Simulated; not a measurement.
BiO:

```xyz
2
Lattice="1.9999 1.1546 3.1223 -1.9999 1.1546 3.1223 0.0000 -2.3093 3.1223" Properties=species:S:1:pos:R:3 pbc="T T T"
Bi    0.0000    0.0000    0.0681
O     0.0000    0.0000    2.5078
```

The cell comes from a database or a generator and needn't be the stable form of this composition.

- Program: an electronic-structure code
- Task: relaxation of cell and atoms
- Functional: RPBE
- Potentials or basis: built-in PAW
- Cutoff: 420 eV (not typed: the program's choice for these potentials)
- k mesh: 8 × 8 × 8
- Occupations: fermi-dirac, width 0.05 eV
- Spin: no spin polarisation

At the start: volume 21.63 Å³/atom.

Problem. How do energy, volume and symmetry change on relaxing?

Solution. It ends after 9 steps and the volume is 22.38 Å³/atom (+3.5 %); space group R3m (No. 160, to 0.05 Å).

The path:
```tsv
step	energy change (eV)	largest force (eV/Å)	volume (Å³)
1	0.0000	0.0003	43.26
2	-0.0018	0.0196	45.65
3	-0.0084	0.0112	44.71
4	-0.0085	0.0049	44.69
5	-0.0086	0.0002	44.68
6	-0.0113	0.0002	44.68
7	-0.0112	0.0027	44.76
8	-0.0112	0.0010	44.77
9	-0.0114	0.0010	44.77
```

Final structure:
```cif
data_structure
_symmetry_space_group_name_H-M 'P 1'
_symmetry_Int_Tables_number 1
_cell_length_a 3.9504
_cell_length_b 3.9504
_cell_length_c 3.9504
_cell_angle_alpha 61.200
_cell_angle_beta 61.200
_cell_angle_gamma 61.200
_cell_volume 44.77
loop_
_atom_site_label
_atom_site_type_symbol
_atom_site_fract_x
_atom_site_fract_y
_atom_site_fract_z
_atom_site_occupancy
Bi1 Bi 0.00944 0.00944 0.00944 1
O1 O 0.26556 0.26556 0.26556 1
```

Caveat: the plane-wave basis is chosen anew once the cell has moved, so the energies of steps on either side of that aren't comparable; an odd number of electrons without spin polarisation forces a metal; a magnetic or distorted state may lie lower; the PAW data sets come from PBE, with cores solved anew for the run's functional, which leaves a small shift of forces and pressure.

The RPBE cell relaxation behind this (2 atoms in its input) took 19 s of wall time on 2 threads of Arm Neoverse V2, with a peak memory of 0.36 GiB. Command: `dft run input.yaml --threads 2 --pin off --max-ram 5632MiB --backend cpu --events-out ev --progress --plain --runs-dir out`. The host was shared, so the time is rough. The program was a development build.
